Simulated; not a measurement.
H4NCl: what the electron mass says about interband coupling

These are results of DFT r2SCAN, scalar-relativistic, plane waves, PAW, not measurements.

Plane waves to 500 eV, a k mesh through Γ of 6×6×6 on the computed 6-atom cell and Gaussian smearing (0.02 eV); no spin polarisation.

Relaxed cell: P-43m, a = 3.831 Å, b = 3.831 Å, c = 3.831 Å, α = 90.00°, β = 90.00°, γ = 90.00°, 6 atoms in the primitive cell. Whether it is the stable form of this composition wasn't checked.

The direct gap at Γ is 5.720 eV, and at Γ the conduction band has a mass of 0.3950 mₑ and the lightest hole 0.4978 mₑ, both along x.

Problem. Use two-band k·p theory to get the Kane energy. As an exercise, what mass follows if the true gap is 1.5 times the computed one (semilocal functionals can miss by more, threefold or worse in zinc and cadmium oxides)?

Solution. Coupling to the valence top alone gives mₑ/m* = 1 + E_P/E_g, so E_P = E_g (mₑ/m* − 1) = 5.720 × (2.53 − 1) = 8.8 eV. The light hole is the mirror band, mₑ/mₗₕ = E_P/E_g − 1, and gives 17.2 eV; the spread shows what other bands add. Fits to experiment give about 15 to 31 eV for common tetrahedral semiconductors; the figure from the electron is a net one, lowered by higher conduction bands, and semilocal functionals tend to give less. With E_P fixed and E_g = 8.58 eV the mass becomes 0.495 mₑ: in this model the mass grows with the gap, in proportion where E_P ≫ E_g, which is why functionals that close gaps give light electrons. A correction that opens the gap also strengthens the coupling, so the true mass usually rises less. Remote bands and spin-orbit splitting are left out of the model.

Cost: 3 runs of about 1.6 core-minutes in all, on Arm Neoverse V1 (shared hosts).